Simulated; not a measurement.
# Relaxation: La3S4

Launch command:

```bash
dft run input.yaml --threads 2 --pin off --max-ram 3584MiB --backend cpu --events-out ev --progress --plain --runs-dir out
```

Input:

```yaml
crystal:
  lattice:
    - [-4.314572, 4.314572, 4.314572]
    - [4.314572, -4.314572, 4.314572]
    - [4.314572, 4.314572, -4.314572]
  atoms:
    - { symbol: La, position: [0.25, 0.625, 0.375] }
    - { symbol: La, position: [0.375, 0.25, 0.625] }
    - { symbol: La, position: [0.75, 0.875, 0.125] }
    - { symbol: La, position: [0.125, 0.75, 0.875] }
    - { symbol: La, position: [0.625, 0.375, 0.25] }
    - { symbol: La, position: [0.875, 0.125, 0.75] }
    - { symbol: S, position: [0.15, 0.15, 0.15] }
    - { symbol: S, position: [0.85, 0.5, 0.0] }
    - { symbol: S, position: [0.5, 0.0, 0.35] }
    - { symbol: S, position: [0.0, 0.85, 0.5] }
    - { symbol: S, position: [0.35, 0.5, 0.0] }
    - { symbol: S, position: [0.65, 0.65, 0.65] }
    - { symbol: S, position: [0.0, 0.35, 0.5] }
    - { symbol: S, position: [0.5, 0.0, 0.85] }
  symmetry: { tolerance: 0.0003 }
kpoints:
  mp_grid: { grid: [6, 6, 6], shift: [0, 0, 0] }
magnetization:
  spin_polarized: false
scf:
  occupations: { method: fermi_dirac }
  lower_state_search: "off"
hamiltonian:
  pseudopotentials: { kind: paw }
  xc: pbe
basis:
  ecutwfc: 420
  fft_grid_basis: typed
relax:
  max_steps: 40
  cell: { p_target: 0.0 }
output:
  forces: true
  stress: true
  eigenvalues: true
  bader: true
  populations: true
  elf: true
  write_potential: true
  volumetric_format: npy
  dos:
    e_range: [-12, 8]
    de: 0.05
    projected: { site_lists: { La: [La], S: [S] } }
  write_density: true
checkpoint:
  read: saved_state
```

Origin of the cell: a database entry, scaled a little.

The smearing width isn't typed, so it takes its default of 0.1 eV.

The saved state is a converged single point of the same cell.

Excerpt of the output:

```
SCF iter   1: F=—  HF=-44747.543388 eV  Δρ=5.23e-4  dr2=4.97e-4
SCF iter   2: F=—  HF=-44747.543953 eV  Δρ=2.68e-4  dr2=1.36e-4
SCF iter   3: F=—  HF=-44747.544167 eV  Δρ=4.75e-5  dr2=7.42e-6
SCF iter   4: F=—  HF=-44747.544049 eV  Δρ=1.11e-5  dr2=3.86e-7
SCF iter   5: F=-44747.544049 eV  HF=-44747.544049 eV  Δρ=2.87e-6  dr2=2.57e-8
relax step   1: F+E_penalty+E_count = -44747.544049 eV  Δ(F+E_penalty+E_count) = +0.000e0 eV  max|allowed force component| = 5.878e-2 eV/Å  Δτ_max = 0.0000 Å  P = +3.552 GPa  Ω = 321.272 Å³ […]
relax step   2: F+E_penalty+E_count = -44747.409399 eV  Δ(F+E_penalty+E_count) = +1.347e-1 eV  max|allowed force component| = 1.018e-1 eV/Å  Δτ_max = 0.0217 Å  P = -4.060 GPa  Ω = 354.845 Å³ […]
relax step   3: F+E_penalty+E_count = -44747.688997 eV  Δ(F+E_penalty+E_count) = -1.449e-1 eV  max|allowed force component| = 1.475e-2 eV/Å  Δτ_max = 0.0061 Å  P = -0.314 GPa  Ω = 336.190 Å³ […]
relax step   4: F+E_penalty+E_count = -44747.690619 eV  Δ(F+E_penalty+E_count) = -1.622e-3 eV  max|allowed force component| = 4.582e-3 eV/Å  Δτ_max = 0.0024 Å  P = -0.018 GPa  Ω = 334.980 Å³ […]
relax step   5: F+E_penalty+E_count = -44747.690980 eV  Δ(F+E_penalty+E_count) = -3.614e-4 eV  max|allowed force component| = 4.588e-3 eV/Å  Δτ_max = 0.0000 Å  P = -0.017 GPa  Ω = 334.980 Å³  stress off target by 1.73e-2 GPa […]
SCF 5 converged in 6 iterations: F = -44747.690980 eV  dr2 = 2.37e-11
basis re-selected at this cell: Δ(F+E_penalty+E_count) = -3.614e-4 eV, ΔP = +0.000 GPa vs the last step (what re-selecting the basis moved, of the pressure what is left beyond the Pulay corre […]
SCF converged after 6 iterations
Free energy (F): -44747.690980 eV
Harris-Foulkes:  -44747.690980 eV  (|F-HF|=1.46e-11)
Internal energy: -44747.362608 eV  (E = F + TS)
E sigma→0 (E₀):  -44747.526794 eV
Entropy (-TS):   -0.328372 eV (-23.455 meV/atom)
Fermi energy:    11.648089 eV
--- Per-component energies (eV) ---
  E_band       = -104.249952
  E_kinetic    = 2009.813021
  E_local      = -2418.622101  (includes V_loc(G=0)·N_el)
  E_nonlocal   = 809.892153
  E_hartree    = 758.898724
  E_xc         = -1618.691133
  E_vxc        = -1592.878381  (∫ρ·V_xc dr)
  E_paw        = -37308.771108  (= ΣΔE_a)
  E_vpaw       = -430.252166  (= ΣTr[D̂ρ^β])
  E_aug_tail   = 0.000012  (compensation charges beyond the density's cutoff)
  E_ewald      = -6979.882176
  E_smearing   = -0.328372  (= −TS)
  Σ components = -44747.690980   (vs F -44747.690980, Δ=0.00e0)
--- Forces (eV/Å), atoms counted from 1 ---
  atom   1  La    -0.000000     0.000000    -0.000000
  atom   2  La     0.000000    -0.000000     0.000000
  atom   3  La    -0.000000    -0.000000    -0.000000
  atom   4  La    -0.000000    -0.000000     0.000000
  atom   5  La     0.000000    -0.000000    -0.000000
  atom   6  La     0.000000     0.000000     0.000000
  atom   7  S     -0.004588    -0.004588    -0.004588
  atom   8  S     -0.004588     0.004588     0.004588
  atom   9  S      0.004588     0.004588    -0.004588
  atom  10  S      0.004588    -0.004588     0.004588
  atom  11  S     -0.004588     0.004588     0.004588
  atom  12  S     -0.004588    -0.004588    -0.004588
  atom  13  S      0.004588    -0.004588     0.004588
  atom  14  S      0.004588     0.004588    -0.004588
  max |Σ_I F_I| component: 1.04e-17 eV/Å
--- Stress (GPa, compression-positive) ---
       -0.017322       0.000000       0.000000
       -0.000000      -0.017322      -0.000000
        0.000000      -0.000000      -0.017322
  P = ⅓ Tr σ = -0.0173 GPa (-0.173 kbar)
--- Relaxed structure (4 steps of the walk, 3 accepted, 1 SCFs on fresh bases) ---
  F+E_penalty+E_count = -44747.690980 eV   max|allowed force component| = 4.588e-3 eV/Å   (the final SCF, on the basis selected at the relaxed cell)
  cell:  # Å, volume = 334.9798 Å³
    - [-4.375082, 4.375082, 4.375082]
    - [4.375082, -4.375082, 4.375082]
    - [4.375082, 4.375082, -4.375082]
  atoms:
    - { symbol: La, position: [0.25, 0.625, 0.375] }
    - { symbol: La, position: [0.375, 0.25, 0.625] }
    - { symbol: La, position: [0.750000, 0.875000, 0.125] }
    - { symbol: La, position: [0.125000, 0.750000, 0.875000] }
    - { symbol: La, position: [0.625, 0.375000, 0.25] }
    - { symbol: La, position: [0.875000, 0.125000, 0.750000] }
    - { symbol: S, position: [0.150490, 0.150490, 0.150490] }
    - { symbol: S, position: [0.849510, 0.500000, 0.0] }
    - { symbol: S, position: [0.5, 0.0, 0.349510] }
    - { symbol: S, position: [0.0, 0.849510, 0.500000] }
    - { symbol: S, position: [0.349510, 0.5, 0.0] }
    - { symbol: S, position: [0.650490, 0.650490, 0.650490] }
    - { symbol: S, position: [0.0, 0.349510, 0.5] }
    - { symbol: S, position: [0.500000, 0.0, 0.849510] }
--- Löwdin populations: 14 sites ---
  site symbol       q [e]
     0     La     10.5698
     1     La     10.5698
     2     La     10.5698
     3     La     10.5698
     4     La     10.5698
     5     La     10.5698
     6      S      6.2805
     7      S      6.2805
     8      S      6.2805
     9      S      6.2805
    10      S      6.2805
    11      S      6.2805
    12      S      6.2805
    13      S      6.2805
  spilling = 0.002958 (of n_electrons = 114.000000)
--- Bader charges: 14 sites ---
  site symbol  charge [e]  shift [e]
     0     La      1.7124     0.0000
     1     La      1.7124     0.0000
     2     La      1.7124     0.0000
     3     La      1.7124     0.0000
     4     La      1.7124     0.0000
     5     La      1.7124     0.0000
     6      S     -1.2843     0.0000
     7      S     -1.2843     0.0000
     8      S     -1.2843     0.0000
     9      S     -1.2843     0.0000
    10      S     -1.2843     0.0000
    11      S     -1.2843     0.0000
    12      S     -1.2843     0.0000
    13      S     -1.2843     0.0000
  estimated error of the sums over rays = 3.1e-4 e
```

The starting structure.

Space group I-43d (No. 220); the run's cell has a = 7.473 Å, b = 7.473 Å, c = 7.473 Å, α = 109.47°, β = 109.47°, γ = 109.47°. Shortest distances: La–S 2.91 Å, S–S 3.29 Å.

After:

Space group I-43d (No. 220); the run's cell has a = 7.578 Å, b = 7.578 Å, c = 7.578 Å, α = 109.47°, β = 109.47°, γ = 109.47°. Shortest distances: La–S 2.95 Å, S–S 3.33 Å.

```
Free energy lowered by  : 10.5 meV/atom
Volume change           : 4.27 %
Final pressure          : -0.02 GPa
Relaxation steps listed : 5
```

Caveats: no spin-orbit coupling, though heavy elements are present; the relaxation held the start's symmetry, so the end may be a saddle point.

It ran for 6 min on 2 threads of Arm Neoverse N1 (shared host), peak memory 0.86 GiB, from a saved density.
